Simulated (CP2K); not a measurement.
**HfTe2: single point with PBE+U**

HfTe2:

```
CELL_PARAMETERS angstrom
3.99240 0.00000 0.00000
-1.99620 3.45752 0.00000
0.00000 0.00000 7.03236
ATOMIC_POSITIONS crystal
Hf 0.00000 0.00000 0.00000
Te 0.66667 0.33333 0.75270
Te 0.33333 0.66667 0.24730
```

The cell is a database's computed one.

```json
{
 "Program": "CP2K 2026.2",
 "Task": "single point",
 "Functional": "PBE",
 "Potentials or basis": "GTH_POTENTIALS Hf GTH-PBE-q12, Te GTH-PBE-q6; DZVP-MOLOPT-SR-GTH basis",
 "Density cutoff": "6123 eV",
 "k mesh": "6 × 6 × 3",
 "Occupations": "fermi-dirac, width 0.05 eV",
 "Spin": "no spin polarisation",
 "Hubbard terms": "Hf d U = 2.0 eV"
}
```

```
Largest force          : 0.313 eV/Å
Band gap on the k mesh : 0.09 eV, indirect (least direct gap 0.82 eV)
Mulliken charges       : Hf -0.22; Te +0.11 e
```

Forces in eV/Å, atoms in the order of the input:
```
Hf   0.000  0.000  0.000
Te  -0.001  0.001 -0.313
Te   0.001 -0.001  0.313
```

Levels at points of the mesh, in eV from the valence-band top:
```csv
k point,band 9,band 10,band 11,band 12,band 13,band 14,band 15,band 16
"(0.00, 0.00, 0.00)",-2.48,-0.51,0.00,0.00,0.82,0.82,1.11,4.00
"(0.00, 0.50, 0.00)",-2.85,-2.64,-2.51,-1.59,0.15,2.32,2.40,3.57
```

Run time: 24 s on 1 thread of Intel(R) Xeon(R) 6975P-C (Granite Rapids), on a shared host, peak memory 0.38 GiB.

Caveat: Mulliken charges move with the basis; this program's U acts on Mulliken populations of all basis functions of the shell, so it isn't the U of plane-wave codes; energies scatter by some meV and the pressure isn't listed; spin-orbit coupling is left out, which moves the levels of the heavy elements; an odd mesh through Γ misses points on the zone boundary, where band edges often lie; the basis of atomic orbitals isn't converged, which shifts pressures, moduli and gaps; the U is typed as a test and isn't derived for this compound.
